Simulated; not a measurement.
# ScCuO2 at fixed geometry

Aim: for ScCuO2, a crystal from a database, its volume scaled a little, find its forces and stress, its levels, and how its atoms share the electrons. The atoms and the cell stay fixed.

Computed, not measured: unnamed code, DFT, r2SCAN, with U_eff = 6.27 eV on Cu d, no spin polarisation, plane waves, PAW.

Symmetry: P6_3/mmc, No. 194, hexagonal system. Conventional cell: a = 3.216 Å, b = 3.216 Å, c = 11.406 Å, α = 90.00°, β = 90.00°, γ = 120.00°. Cu (site symmetry -6m2) is surrounded by 2 O at 1.83 Å. Sc (site symmetry -3m) is surrounded by 6 O at 2.12 Å. Around O (site symmetry 3m) lie 1 Cu at 1.83 Å and 3 Sc at 2.12 Å.

Symmetry-reduced, conventional setting; the input below types the cell that was run:

```cif
data_structure
_symmetry_space_group_name_H-M 'P6_3/mmc'
_symmetry_Int_Tables_number 194
_cell_length_a 3.2160
_cell_length_b 3.2160
_cell_length_c 11.4055
_cell_angle_alpha 90.000
_cell_angle_beta 90.000
_cell_angle_gamma 120.000
_cell_volume 102.16
loop_
_atom_site_label
_atom_site_type_symbol
_atom_site_symmetry_multiplicity
_atom_site_Wyckoff_symbol
_atom_site_fract_x
_atom_site_fract_y
_atom_site_fract_z
_atom_site_occupancy
Cu1 Cu 2 c 0.33333 0.66667 0.25000 1
Sc1 Sc 2 a 0.00000 0.00000 0.00000 1
O1 O 4 f 0.33333 0.66667 0.08945 1
```

Its first density is an earlier solution for the same cell, read from a checkpoint.

| quantity | value |
| --- | --- |
| largest force | 0.254 eV/Å on O |
| pressure | 0.1 GPa |
| gap (mesh and path) | 3.61 eV, indirect |
| least direct gap | 3.63 eV |
| Bader charges | Cu +0.56, Sc +2.10, O -1.33 e |

In words: It is gapped: 3.61 eV, with the least direct gap at 3.63 eV; within 0.7 eV of the edges the states project mainly on Cu d (47 %) and O p (37 %) below and Sc d (49 %) and Cu s (17 %) above. The cell is close to its equilibrium volume (0.1 GPa), and unequal principal stresses would change its shape. Sc loses most charge (+2.10 e on average) and O gains most (-1.33 e). O feels the largest force, 0.25 eV/Å, so the positions are not relaxed.

**Question.** Which input and command would start the first run of this session?

A: The one that was run. It is one of several that fit.

Contents of input.yaml:

```yaml
crystal:
  lattice:
    - [3.21598641, 0.0, 0.0]
    - [-1.60799321, 2.78512182, 0.0]
    - [0.0, 0.0, 11.40553321]
  atoms:
    - { symbol: Cu, position: [0.3333, 0.6667, 0.25] }
    - { symbol: Cu, position: [0.6666, 0.3333, 0.75] }
    - { symbol: Sc, position: [0.0, 0.0, 0.0] }
    - { symbol: Sc, position: [0.0, 0.0, 0.5] }
    - { symbol: O, position: [0.3333, 0.6667, 0.08945] }
    - { symbol: O, position: [0.6666, 0.3333, 0.58945] }
    - { symbol: O, position: [0.3333, 0.6667, 0.41055] }
    - { symbol: O, position: [0.6667, 0.3334, 0.91055] }
  symmetry: { tolerance: 0.0003 }
kpoints:
  mp_grid: { grid: [12, 12, 4], shift: [0, 0, 0] }
  band_path:
    path:
      - [0.0, 0.0, 0.0]
      - [0.50000028, -3.7e-07, 0.0]
      - [0.33333352, 0.33333278, 0.0]
      - [0.0, 0.0, 0.0]
      - [0.0, 0.0, 0.5]
      - [0.50000028, -3.7e-07, 0.5]
      - [0.33333352, 0.33333278, 0.5]
      - [0.0, 0.0, 0.5]
      - [0.50000028, -3.7e-07, 0.5]
      - [0.50000028, -3.7e-07, 0.0]
      - [0.33333352, 0.33333278, 0.5]
    npoints: 7
magnetization:
  spin_polarized: false
scf:
  occupations: { method: fermi_dirac }
  lower_state_search: "off"
  max_iter: 200
hamiltonian:
  pseudopotentials: { kind: paw }
  xc: r2scan
  hubbard: { projectors: atomic, sites: [{ species: Cu, l: d, u_eff: 6.27 }] }
basis:
  ecutwfc: 500
  fft_grid_basis: typed
output:
  forces: true
  stress: true
  eigenvalues: true
  bader: true
  populations: true
  elf: true
  write_potential: true
  volumetric_format: npy
  dos:
    e_range: [-12, 8]
    de: 0.05
    projected: { site_lists: { Cu: [Cu], O: [O], Sc: [Sc] } }
  write_density: true
checkpoint:
  read: saved_state
```

Run with:

```console
$ dft run input.yaml --threads 1 --pin off --max-ram 2560MiB --backend cpu --events-out ev --progress --plain --runs-dir out
```

Run time: the run behind this (8 atoms in its input) took 73 s on one thread of Intel Xeon 6975P-C (Granite Rapids), with a peak memory of 1.1 GiB. The host was shared with other jobs. The program was a development build.
